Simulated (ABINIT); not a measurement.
YSb:

```
CELL_PARAMETERS angstrom
0.00000 3.09500 3.09500
3.09500 0.00000 3.09500
3.09500 3.09500 0.00000
ATOMIC_POSITIONS crystal
Sb 0.00000 0.00000 0.00000
Y 0.50000 0.50000 0.50000
```

| Quantity | Value |
| --- | --- |
| Program | ABINIT 10.8.3 (patched build) |
| Task | single point |
| Functional | PBEsol |
| Potentials or basis | PseudoDojo NC SR PBEsol v0.4.1 standard |
| Cutoff | 1088 eV |
| k mesh | 8 × 8 × 8 |
| Occupations | fermi-dirac, width 0.05 eV |
| Spin | no spin polarisation |

On this cell: pressure -2.2 GPa; largest force zero by symmetry; band gap on the k mesh none (metal or under the smearing width).

The same run follows on a disturbed copy (atoms moved at random, drawn with an rms of 0.05 Å):

```
Sb Y
1.0
     0.00000    3.09500    3.09500
     3.09500    0.00000    3.09500
     3.09500    3.09500    0.00000
Sb Y
1 1
Direct
  0.99456 0.00094 0.99519
  0.50423 0.49907 0.50558
```

Problem. What changes?

Solution. The energy (extrapolated to zero smearing) moves by +6.1 meV/atom; pressure -2.1 GPa; largest force 0.338 eV/Å; band gap on the k mesh none (metal or under the smearing width).

Forces on the atoms (eV/Å):
```
Sb   0.123  0.294  0.113
Y   -0.123 -0.294 -0.113
```

Stress tensor (GPa, compression positive):
```
-2.14 -0.05 -0.02
-0.05 -1.91 -0.04
-0.02 -0.04 -2.15
```

Cost: of two timed runs behind this (PBEsol single point; inputs of 2 atoms), the shorter needed 22 s of wall time and the longer 2.7 min, on 4 MPI ranks of Arm Neoverse V2. Launch command: `mpirun --bind-to none -np 4 abinit run.abi > log 2>&1`. The hosts were shared with other jobs, which can slow a run.
